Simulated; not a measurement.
**Debugging a calculation of SnAu5**

The input below was meant for crystalline SnAu5, with r2SCAN, plane waves and PAW.

```yaml
crystal:
  lattice:
    - [2.5459997064, 1.4699336158, 4.77767]
    - [-2.5459997064, 1.4699336158, 4.77767]
    - [0.0, -2.9398672317, 4.77767]
  atoms:
    - { symbol: Sn, position: [0.0, 0.0, 0.0] }
    - { symbol: Au, position: [0.6693, 0.6693, 0.6693] }
    - { symbol: Au, position: [0.3307, 0.3307, 0.3307] }
    - { symbol: Au, position: [0.5, 0.17365, 0.82635] }
    - { symbol: Au, position: [0.82635, 0.5, 0.17365] }
    - { symbol: Au, position: [0.17365, 0.82635, 0.5] }
basis:
  ecutwfc: 500
kpoints:
  mp_grid: { grid: [12, 12, 12] }
hamiltonian:
  xc: r2scan
scf:
  occupations: { method: gaussian, width: 0.1 }
output:
  forces: true
  stress: true
  eigenvalues: true
magnetization:
  spin_orbit: true
```

Command:

```bash
dft run input.yaml --threads 1 --pin off --max-ram 2560MiB --backend cpu --events-out ev --progress --plain --runs-dir out
```

The program printed:

```text
Error: inconsistent input (magnetization.spin_orbit, magnetization.noncollinear): true requires noncollinear: true — spin–orbit coupling acts on 2-spinor wavefunctions; set both flags
```

Task: Which fault does the input hold?
A. Plain mixing at a large step in a long cell
B. Fixed occupations on a metal
C. No empty bands beside a smearing
D. A key that the program doesn't know
E. Spin-orbit coupling without non-collinear spin

Result: E. The coupling acts on two-component spinors. The cure is the spin-orbit key removed, as no coupling was intended (to keep it, non-collinear spin must be switched on).

Mended input, as a difference:

```diff
-magnetization:
-  spin_orbit: true
```

The mended run converges, with a pressure of 4.03 GPa, a largest force of 0.107 eV/Å, no gap.

Time of the mended run: 9.6 min on 1 thread of AMD EPYC (Zen 3), with other jobs on the host, peak memory 1.5 GiB.